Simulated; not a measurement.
# TaRu: how the axes shrink under pressure

TaRu, P4/mmm, a = 3.043 Å, c = 3.394 Å. The structure is a COD entry; whether it is the stable form wasn't checked. The program: r2SCAN, PAW, 500 eV, Γ-centred 14×14×12 mesh on 2 atoms, Gaussian smearing 0.10 eV; no spin polarisation. Cell and atoms are relaxed at each pressure, and no other structure is tried, so the rows at high pressure may lie past a change of phase. y = 100 ln(c/c0) with c0 = 3.3936 Å, so nearly a change in per cent. The pressures are the targets, met within 0.01 GPa.

| P (GPa) | y | 100 ln(a/a0) |
| --- | --- | --- |
| -2.0 | ? | ? |
| 0.0 | 0.00 | 0.00 |
| 2.0 | -0.29 | -0.22 |
| 5.0 | -0.61 | -0.59 |
| 10.0 | -1.18 | -1.13 |
| 20.0 | -2.19 | -2.13 |
| 40.0 | -3.90 | -3.84 |

Fit y = c1 P + c2 P² to the other rows, give the linear compressibility along c, and predict the missing y.

Least squares on the rows shown. y = −0.1236 P + 0.0006543 P². The linear compressibility along c is −c1/100 = 1.24 per TPa, against 1.18 along a from the same fit to the last column (its missing entry is 0.25): the crystal is about as stiff along both at low pressure. The runs next to zero pressure give 1.37 and 1.17, though their stresses depart from hydrostatic by up to 0.12 GPa, which can shift these two figures as much. With a term in P³ added, the coefficient of P becomes -0.1302, 5 % more, which shows how far this figure hangs on the form. At P = -2.0 the fit asked for gives 0.25. The run gave 0.26, so the fit is 0.01 too low, within the rms miss on the fitted rows (0.02).

Spin–orbit coupling is left out, which can shift energies with elements as heavy as these.

Timing: 7 of the runs behind this (inputs of 2 atoms) took 2.1 to 3.7 min of wall time each (median 2.5 min), on one thread of Arm Neoverse N1 or Intel Xeon at 2.5 GHz (Skylake/Cascade Lake). Of these: r2SCAN cell relaxation, 2.9 min. Launch command: `dft run input.yaml --threads 1 --pin off --max-ram 2560MiB --backend cpu --events-out ev --progress --plain --runs-dir out`. The hosts were shared, and the program was a development build.
